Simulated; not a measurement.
# TlCrS2: what a Hubbard U does, part 2 of 3

Aim: raise U on Cr d in TlCrS2 and follow moments, occupations and gap. Methods of the runs shown: LAPW. Companion runs by PAW are cited. Its runs: no U (LAPW); U = 2 eV on Cr d (LAPW); U = 4 eV on Cr d (LAPW).

DFT PBE, with and without U; a database cell (COD). The steps go on from the part before.

### 3 U = 2 eV on Cr d, LAPW

input.yaml

```yaml
crystal:
  lattice:
    - [1.769, 1.0213326262, 7.3066666667]
    - [-1.769, 1.0213326262, 7.3066666667]
    - [0.0, -2.0426652524, 7.3066666667]
  atoms:
    - { symbol: Cr, position: [0.0, 0.0, 0.0], spin: 3.0 }
    - { symbol: Tl, position: [0.1667, 0.1667, 0.1667] }
    - { symbol: S, position: [0.39, 0.39, 0.39] }
    - { symbol: S, position: [0.61, 0.61, 0.61] }
magnetization:
  spin_polarized: true
kpoints:
  mp_grid: { grid: [11, 11, 11] }
scf:
  occupations: { method: fermi_dirac, width: 0.05 }
hamiltonian:
  xc: pbe
  pseudopotentials: { kind: all_electron, lapw: { basis_error: 0.001 } }
  hubbard: { sites: [{ species: Cr, l: d, u_eff: 2 }] }
output:
  forces: true
  stress: true
  eigenvalues: true
  hubbard: { sites: [{ species: Cr, l: d }] }
  populations: true
```

Command:

```sh
> dft run input.yaml --threads 2 --pin off --max-ram 6144MiB --backend cpu --events-out ev --progress --plain --runs-dir out
```

The log of the run:

```text
Cr: projections on atomic orbitals take those of the free atom 1s2 2s2 2p6 3s2 3p6 3d5 4s1, of charge +0.00 (hamiltonian.pseudopotentials.projection_atoms)
Tl: projections on atomic orbitals take those of the free atom 1s2 2s2 2p6 3s2 3p6 3d10 4s2 4p6 4d10 4f14 5s2 5p6 5d10 6s2 6p1, of charge +0.00 (hamiltonian.pseudopotentials.projection_atoms)
S: projections on atomic orbitals take those of the free atom 1s2 2s2 2p6 3s2 3p4, of charge +0.00 (hamiltonian.pseudopotentials.projection_atoms)
LAPW: plane waves up to 8.277 Å⁻¹, error target 1.0e-3 eV per atom; small_component_spin mean_spin; S in spheres of 1.069 Å, 14 of its electrons in bands, Dirac shells []; Cr in spheres of 1.322 Å, 14 of its electrons in bands, Dirac shells []; Tl in spheres of 1.415 Å, 45 of its electrons in bands, Dirac shells []
Engine: dft
Pseudopotentials: kind: all_electron
Pseudopotential: Cr, LAPW, valence charge 14, Koelling and Harmon's equation, gaussian nucleus
Pseudopotential: Tl, LAPW, valence charge 45, Koelling and Harmon's equation, gaussian nucleus
Pseudopotential: S, LAPW, valence charge 14, Koelling and Harmon's equation, gaussian nucleus
Functional definition: PBE
  parameter kappa = 0.804
  parameter beta = 0.06672455060314922
  exchange = pbe_x(kappa = kappa, mu = beta*pi^2/3)
  correlation = pbe_c(beta = beta)
Crystal: 4 atoms, lattice volume = 79.207 Å³
Basis set: ecut = 261.0410484905562 eV, 739 PW (Γ), FFT grids on a1−a3, a2−a3, a3, exchange–correlation at level 2
Bands: 54, of which v1, the nominal top of the filled ones, is band 44 counted from 1 (43 counted from 0)
Symmetry: 6 space group operations
Space group: R3m (ITA 160), of the structure as read, at distance tolerance 4.3e-5 Å
Magnetic group: BNS 160.65 (UNI 1295), of the structure as read, at distance tolerance 4.3e-5 Å
k-points: 146 of 1331 (time reversal used)
Non-local potential: Cr, projectors of the file, none
Non-local potential: Tl, projectors of the file, none
Non-local potential: S, projectors of the file, none
Initial density: superposition of atomic densities (chi_scale 0.1, normalization cell, long waves kept whole (reshape's long-wave potential 1.32 eV rms))
Starting moments: Σ|m| = 3 μB on 1 of 4 sites
Initial wavefunctions: plane waves of lowest kinetic energy (no species holds an atomic orbital)
Functional: x = pbe(κ = 0.804, μ = 0.2195149727645171), c = pbe(β = 0.06672455060314922)
iter 1 solved again at ethr=5.40e-3 eV; its pass at ethr=1.00e-1 eV (dr2=4.70e0 eV) is discarded
SCF iter   1: F=—  HF=-601100.324806 eV  |F-HF|=—  |Δ(HF+E_count)|=         —  Δρ=3.32e-2 (↑2.75e-2 ↓3.32e-2)  dr2=4.70e0  dr2_m=1.62e-2  M=2.921 μB ∫|m|=3.156 μB  β_m=1.00  ethr=5.40e-3  ⟨swp⟩=2.0  Hψ=97123  notcnv=0
preconditioner: auto → Kerker (q_TF=auto, 2.771 Å⁻¹)  [metal: Δε(μ)=0.001 eV  Ē_g=12.306 eV  σ=0.050 eV  W_gap=0.01  n_scr=30 (ndim 8)  ℏωp=23.2 eV  f_vac=0.028  D(μ)=1.29/eV (n_scr^D=2)]
spin=Collinear: Kerker preconditioning applied to the charge; magnetization (m = ρ↑ − ρ↓) channel mixes plain (no charge-response kernel on spin).
SCF iter   2: F=—  HF=-601098.891464 eV  |F-HF|=—  |Δ(HF+E_count)|=    1.43e0  Δρ=1.61e-2 (↑1.61e-2 ↓1.30e-2)  dr2=2.65e0  dr2_m=5.59e-2  M=3.001 μB ∫|m|=3.579 μB  β_m=1.00  ethr=5.40e-3  ⟨swp⟩=3.0  Hψ=46113  notcnv=0
preconditioner: auto → Resta (q_TF=auto, 2.771 Å⁻¹)  ε∞=4.9  [insulator: Δε(μ)=0.209 eV  Ē_g=11.781 eV  σ=0.050 eV  W_gap=0.73  n_scr=30 (ndim 8)  ℏωp=23.2 eV  f_vac=0.030  D(μ)=0.07/eV (n_scr^D=0)  ε∞_Penn≈4.9]
spin=Collinear: Resta preconditioning applied to the charge; magnetization (m = ρ↑ − ρ↓) channel mixes plain (no charge-response kernel on spin).
SCF iter   3: F=—  HF=-601098.612770 eV  |F-HF|=—  |Δ(HF+E_count)|=   2.79e-1  Δρ=1.03e-2 (↑1.03e-2 ↓1.03e-2)  dr2=1.12e0  dr2_m=1.53e-4  M=3.000 μB ∫|m|=3.572 μB  β_m=0.30  ethr=3.04e-3  ⟨swp⟩=2.0  Hψ=40917  notcnv=0
iter 4 solved again at ethr=3.07e-5 eV; its pass at ethr=1.29e-3 eV (dr2=2.67e-2 eV) is discarded
SCF iter   4: F=—  HF=-601098.385315 eV  |F-HF|=—  |Δ(HF+E_count)|=         —  Δρ=3.01e-3 (↑2.82e-3 ↓3.01e-3)  dr2=2.67e-2  dr2_m=1.33e-4  M=3.004 μB ∫|m|=3.578 μB  β_m=0.30  ethr=3.07e-5  ⟨swp⟩=2.0  Hψ=79207  notcnv=0
the basis was enlarged: its passes take 2.0 MiB over the memory plan, 2 of 2 planned eigensolver slots
SCF iter   5: F=—  HF=-601098.424611 eV  |F-HF|=—  |Δ(HF+E_count)|=   3.93e-2  Δρ=3.49e-3 (↑3.49e-3 ↓3.25e-3)  dr2=1.03e-1  dr2_m=1.88e-4  M=3.000 μB ∫|m|=3.549 μB  β_m=0.30  ethr=3.07e-5  ⟨swp⟩=3.0  Hψ=49913  notcnv=0
SCF iter   6: F=—  HF=-601098.416465 eV  |F-HF|=—  |Δ(HF+E_count)|=   8.15e-3  Δρ=8.18e-4 (↑8.18e-4 ↓8.05e-4)  dr2=3.85e-3  dr2_m=1.23e-4  M=3.003 μB ∫|m|=3.552 μB  β_m=0.30  ethr=3.07e-5  ⟨swp⟩=3.0  Hψ=49226  notcnv=0
SCF iter   7: F=—  HF=-601098.422938 eV  |F-HF|=—  |Δ(HF+E_count)|=   6.47e-3  Δρ=1.02e-3 (↑1.02e-3 ↓5.80e-4)  dr2=2.92e-3  dr2_m=1.68e-4  M=3.002 μB ∫|m|=3.535 μB  β_m=0.30  ethr=4.42e-6  ⟨swp⟩=3.0  Hψ=46015  notcnv=0
SCF iter   8: F=—  HF=-601098.426049 eV  |F-HF|=—  |Δ(HF+E_count)|=   3.11e-3  Δρ=4.73e-4 (↑3.76e-4 ↓4.73e-4)  dr2=1.69e-4  dr2_m=1.05e-4  M=3.002 μB ∫|m|=3.531 μB  β_m=0.30  ethr=3.35e-6  ⟨swp⟩=3.0  Hψ=44147  notcnv=0
SCF iter   9: F=—  HF=-601098.427954 eV  |F-HF|=—  |Δ(HF+E_count)|=   1.91e-3  Δρ=4.39e-4 (↑4.39e-4 ↓3.61e-4)  dr2=3.87e-5  dr2_m=1.11e-4  M=3.002 μB ∫|m|=3.521 μB  β_m=0.30  ethr=1.94e-7  ⟨swp⟩=2.5  Hψ=43877  notcnv=0
SCF iter  10: F=—  HF=-601098.429119 eV  |F-HF|=—  |Δ(HF+E_count)|=   1.16e-3  Δρ=3.53e-4 (↑3.47e-4 ↓3.53e-4)  dr2=1.74e-5  dr2_m=8.79e-5  M=3.002 μB ∫|m|=3.515 μB  β_m=0.30  ethr=4.44e-8  ⟨swp⟩=3.0  Hψ=46084  notcnv=0
SCF iter  11: F=—  HF=-601098.429811 eV  |F-HF|=—  |Δ(HF+E_count)|=   6.92e-4  Δρ=3.45e-4 (↑3.45e-4 ↓3.10e-4)  dr2=5.43e-6  dr2_m=7.76e-5  M=3.002 μB ∫|m|=3.509 μB  β_m=0.30  ethr=2.00e-8  ⟨swp⟩=3.0  Hψ=45645  notcnv=0
SCF iter  12: F=—  HF=-601098.430246 eV  |F-HF|=—  |Δ(HF+E_count)|=   4.35e-4  Δρ=2.94e-4 (↑2.83e-4 ↓2.94e-4)  dr2=9.98e-7  dr2_m=6.04e-5  M=3.002 μB ∫|m|=3.504 μB  β_m=0.30  ethr=6.25e-9  ⟨swp⟩=3.0  Hψ=46261  notcnv=0
SCF iter  13: F=—  HF=-601098.430520 eV  |F-HF|=—  |Δ(HF+E_count)|=   2.74e-4  Δρ=2.78e-4 (↑2.78e-4 ↓2.48e-4)  dr2=1.79e-6  dr2_m=5.02e-5  M=3.002 μB ∫|m|=3.499 μB  β_m=0.30  ethr=1.15e-9  ⟨swp⟩=3.0  Hψ=47105  notcnv=0
SCF iter  14: F=—  HF=-601098.430699 eV  |F-HF|=—  |Δ(HF+E_count)|=   1.80e-4  Δρ=2.34e-4 (↑2.21e-4 ↓2.34e-4)  dr2=2.76e-7  dr2_m=3.76e-5  M=3.002 μB ∫|m|=3.496 μB  β_m=0.30  ethr=1.15e-9  ⟨swp⟩=3.0  Hψ=46825  notcnv=0
Mixer restart at iter 14: flushing history
spin-set hold released at iteration 14 (site moments contracting): the magnetisation degrees of freedom join the quasi-Newton model from the next iteration; the mixer history was flushed
SCF iter  15: F=—  HF=-601098.430818 eV  |F-HF|=—  |Δ(HF+E_count)|=   1.19e-4  Δρ=2.24e-4 (↑2.24e-4 ↓1.88e-4)  dr2=2.65e-6  dr2_m=3.07e-5  M=3.002 μB ∫|m|=3.492 μB  β_m=0.36  ethr=3.18e-10  ⟨swp⟩=3.0  Hψ=47510  notcnv=0
SCF iter  16: F=—  HF=-601098.431124 eV  |F-HF|=—  |Δ(HF+E_count)|=   3.06e-4  Δρ=2.18e-4 (↑1.08e-4 ↓2.18e-4)  dr2=2.07e-4  dr2_m=2.76e-6  M=3.002 μB ∫|m|=3.485 μB  β_m=0.41  ethr=3.18e-10  ⟨swp⟩=4.0  Hψ=51100  notcnv=0
SCF iter  17: F=—  HF=-601098.431066 eV  |F-HF|=—  |Δ(HF+E_count)|=   5.84e-5  Δρ=3.39e-5 (↑3.39e-5 ↓2.64e-5)  dr2=4.40e-7  dr2_m=6.03e-7  M=3.002 μB ∫|m|=3.474 μB  β_m=0.70  ethr=3.18e-10  ⟨swp⟩=3.5  Hψ=49896  notcnv=0
SCF iter  18: F=—  HF=-601098.431073 eV  |F-HF|=—  |Δ(HF+E_count)|=   7.04e-6  Δρ=1.25e-5 (↑7.12e-6 ↓1.25e-5)  dr2=2.34e-7  dr2_m=5.49e-8  M=3.002 μB ∫|m|=3.474 μB  β_m=0.85  ethr=3.18e-10  ⟨swp⟩=3.0  Hψ=46734  notcnv=0
SCF iter  19: F=-601098.431074 eV  HF=-601098.431074 eV  |F-HF|=7.70e-8  |Δ(HF+E_count)|=   9.58e-7  Δρ=2.33e-6 (↑2.33e-6 ↓1.81e-6)  dr2=2.73e-8  dr2_m=9.77e-10  M=3.002 μB ∫|m|=3.474 μB  ethr=2.69e-10  ⟨swp⟩=2.6  Hψ=45284  notcnv=0
SCF 1 converged in 19 iterations: F = -601098.431074 eV  dr2 = 2.73e-8
SCF converged after 19 iterations
Magnetization: 3.0024 μB (45.0012 up, 41.9988 down)
Absolute magnetization: 3.4741 μB (∫|ρ↑−ρ↓|)
Spin contamination: 0.1009 ħ² per cell (⟨S²⟩ above its minimum at these occupations)
Per-site moments (μB) at R_I (Å): [(3.044011501651662, 1.3219905859673684), (0.002286757076397805, 1.4152799620575864), (-0.08687596115843732, 1.0686947510873024), (-0.07980424287572152, 1.0686947510873024)]
Free energy (F): -601098.431074 eV
Harris-Foulkes:  -601098.431074 eV  (|F-HF|=7.70e-8)
Internal energy: -601098.428601 eV  (E = F + TS)
E sigma→0 (E₀):  -601098.429838 eV
Entropy (-TS):   -0.002473 eV (-0.618 meV/atom)
Fermi energy:    12.336394 eV
--- Per-component energies (eV) ---
  E_band       = -8106.428815
  E_kinetic    = 683303.426509
  E_xc         = -13084.281518
  E_hubbard    = 1.176048  (on-site DFT+U / exact-exchange correction)
  E_vhub       = -2.405869  (the Hubbard potential's part of the band-sum identity)
  E_electrostatic = -1271318.749640  (all electrons and nuclei)
  E_smearing   = -0.002473  (= −TS)
  E_closure    = 0.000000  (closes the sum)
  E_atoms      = -601077.409971  (free atoms, spherical and without spin; not in F)
  Σ components = -601098.431074   (vs F -601098.431074, Δ=0.00e0)
  Basis errors (estimates in eV, not in F): energy 4.9e-4 per atom: plane waves 4.5e-4 (2.5e-4 summed), levels above the bands 5.1e-81, relativity 3.8e-8, radial functions 4.3e-5, core shells 1.2e-8; eigenvalues (radial functions only) 4.1e-6; not estimated: angular momenta, meshes, grids; target (lapw.basis_error) 1.0e-3; muffin-tin radii S 1.069 Å, Cr 1.322 Å, Tl 1.415 Å
--- Forces (eV/Å), atoms counted from 1 ---
  atom   1  Cr     0.00000000    -0.00000000    -0.08940944
  atom   2  Tl     0.00000000     0.00000000     0.00599660
  atom   3  S      0.00000000    -0.00000000     0.56705590
  atom   4  S      0.00000000    -0.00000000    -0.48364677
  max |Σ_I F_I| component: 3.71e-6 eV/Å
--- Stress (GPa, compression-positive) ---
        6.128467       0.000000       0.000000
        0.000000       6.128467       0.000000
        0.000000       0.000000       5.044565
  P = ⅓ Tr σ = 5.7672 GPa (57.672 kbar)
--- Band table (eV; the first three rows and the last of 292) ---
  k-point 0 ↑: bands = ["-358.1452", "-358.1452", "-358.1362", "-358.1362", "-358.1361", "-193.0346", "-193.0006", "-137.8093", "-137.7968", "-137.7968", "-137.7741", "-137.7636", "-137.7636", "-114.4277", "-97.7365", "-97.7365", "-97.7270", "-97.7270", "-97.7238", "-97.7238", "-97.7232", "-60.6727", "-59.6943", "-59.6943", "-59.6198", "-32.0247", "-32.0042", "-32.0042", "-1.9416", "-0.2481", "0.6097", "0.6097", "0.6097", "0.9290", "0.9290", "3.8601", "8.1788", "8.1788", "8.2976", "9.8890", "9.9142", "9.9142", "11.4035", "11.5894", "11.5894", "14.5358", "14.5358", "16.9955", "17.7448", "19.2026", "19.9396", "19.9396", "20.4898", "20.4898"]
  k-point 1 ↑: bands = ["-358.1452", "-358.1452", "-358.1362", "-358.1362", "-358.1361", "-193.0346", "-193.0006", "-137.8093", "-137.7968", "-137.7968", "-137.7741", "-137.7636", "-137.7636", "-114.4277", "-97.7365", "-97.7365", "-97.7270", "-97.7270", "-97.7238", "-97.7238", "-97.7232", "-60.6725", "-59.6946", "-59.6944", "-59.6198", "-32.0245", "-32.0062", "-32.0047", "-1.8511", "-0.2398", "0.5948", "0.6386", "0.6439", "0.9243", "0.9315", "3.9923", "7.9206", "8.2417", "8.3376", "9.7284", "9.7965", "10.2335", "10.8158", "11.5930", "11.9566", "14.0562", "14.4599", "17.3051", "17.9267", "19.0009", "19.5441", "19.8018", "20.0340", "20.7198"]
  k-point 2 ↑: bands = ["-358.1452", "-358.1452", "-358.1362", "-358.1362", "-358.1361", "-193.0346", "-193.0006", "-137.8093", "-137.7968", "-137.7968", "-137.7741", "-137.7636", "-137.7636", "-114.4276", "-97.7365", "-97.7365", "-97.7270", "-97.7270", "-97.7238", "-97.7238", "-97.7232", "-60.6720", "-59.6954", "-59.6946", "-59.6197", "-32.0237", "-32.0116", "-32.0060", "-1.5922", "-0.2190", "0.5565", "0.7173", "0.7304", "0.9117", "0.9378", "4.3870", "7.4477", "8.4159", "8.4195", "9.1635", "9.5361", "10.2962", "10.8542", "11.5133", "12.0031", "13.3477", "14.3111", "16.9237", "17.2872", "18.4814", "19.3336", "19.8710", "20.2477", "21.4020"]
  k-point 145 ↓: bands = ["-358.1455", "-358.1455", "-358.1363", "-358.1363", "-358.1360", "-193.0566", "-193.0211", "-137.8376", "-137.8292", "-137.8292", "-137.7978", "-137.7951", "-137.7951", "-114.4280", "-97.7368", "-97.7368", "-97.7272", "-97.7272", "-97.7238", "-97.7238", "-97.7231", "-59.6952", "-59.6949", "-59.6211", "-57.6007", "-28.9883", "-28.9866", "-28.9848", "-1.7262", "-0.5341", "0.5980", "0.6404", "0.6542", "0.9120", "0.9233", "4.8560", "7.2413", "9.1820", "9.2974", "10.9839", "11.3635", "12.2494", "14.2630", "14.4291", "14.9457", "15.6571", "15.8096", "16.2435", "17.9707", "19.0985", "19.7891", "21.0350", "21.5750", "21.6045"]
Occupation matrices written to <dir>
--- Löwdin populations: 4 sites ---
  site symbol       q [e]    m [muB]
     0     Cr     23.2602     3.1964
     1     Tl     80.8303     0.0145
     2      S     16.3704    -0.1294
     3      S     16.3789    -0.1187
  spilling = 0.001170 (of n_electrons = 137.000000)
--- Occupation matrices: 1 shell (run DFT+U table (ortho-atomic); ε = 5.29e-3) ---
  Cr0 d_3D: site group C3v (3m)
  Cr0 d_3D up     Tr n = 3.9499  λ = 0.502 0.502 0.981 0.981 0.983  [2× xz 0.33 (Eg 1.00) E(1.00) | 3× z2 0.33 (T2g 1.00) E(0.67)]
  Cr0 d_3D dn     Tr n = 0.8081  λ = 0.071 0.078 0.078 0.291 0.291  [z2 1.00 (T2g 1.00) A1(1.00) | 2× x2-y2 0.31 (T2g 1.00) E(1.00) | 2× xz 0.31 (Eg 1.00) E(1.00)]
  Tr n, λ and their labels are of the run-group-symmetrised matrices; stabiliser: 6 of 12 elements of G0×{1,Θ} (closed), max defect 1.2e-15 at τ = 1.1e-3
```

Run time: 8.6 min. Hardware: 2 threads of Arm Neoverse V1, shared host; peak memory 1.8 GiB.

Result: total moment 3.00 μB; site moments Cr1 3.04, Tl2 0.00, S3 -0.09, S4 -0.08 μB; pressure 5.77 GPa; no gap.

(Part 2 of 3 ends here.)
